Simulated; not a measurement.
The system is MnO.

```
CELL_PARAMETERS angstrom
0.00000 2.22200 2.22200
2.22200 0.00000 2.22200
2.22200 2.22200 0.00000
ATOMIC_POSITIONS crystal
Mn 0.00000 0.00000 0.00000
O 0.50000 0.50000 0.50000
```

Base run:

```yaml
Program: an electronic-structure code
Functional: PBE
Potentials_or_basis: built-in PAW
Cutoff: "420 eV (not typed: the program's choice for these potentials)"
k_mesh: 9 × 9 × 9
Occupations: fermi-dirac, width 0.05 eV
Spin: collinear spin, ferromagnetic start
Starting_moments: "[6.0, 0.0] μB"
Fixed_moment: 6 μB
```

Its results: pressure 38.0 GPa; site moments Mn +4.27; O +0.86 μB.

Q: The run is repeated on the same cell with these changes: fixed moment from 6 μB to 4 μB; moments at the start from [6.0, 0.0] to [4.0, 0.0]. What comes out?

A: Pressure -12.5 GPa; site moments Mn +3.53; O +0.09 μB.

Caveats: the total moment is fixed, so each spin has its own Fermi level; a cell with one magnetic atom can't hold antiferromagnetic order, which such compounds often take; the thresholds are loose for stress; the pressure on the cell as given is tens of GPa (some runs).

Two timed runs behind this (PBE single point; inputs of 2 atoms) took 1.1 s of wall time each, on 2 threads of Arm Neoverse V2. Launch command: `dft run input.yaml --threads 2 --pin off --max-ram 5632MiB --backend cpu --events-out ev --progress --plain --runs-dir out`. The hosts were shared with other jobs. The program was a development build.
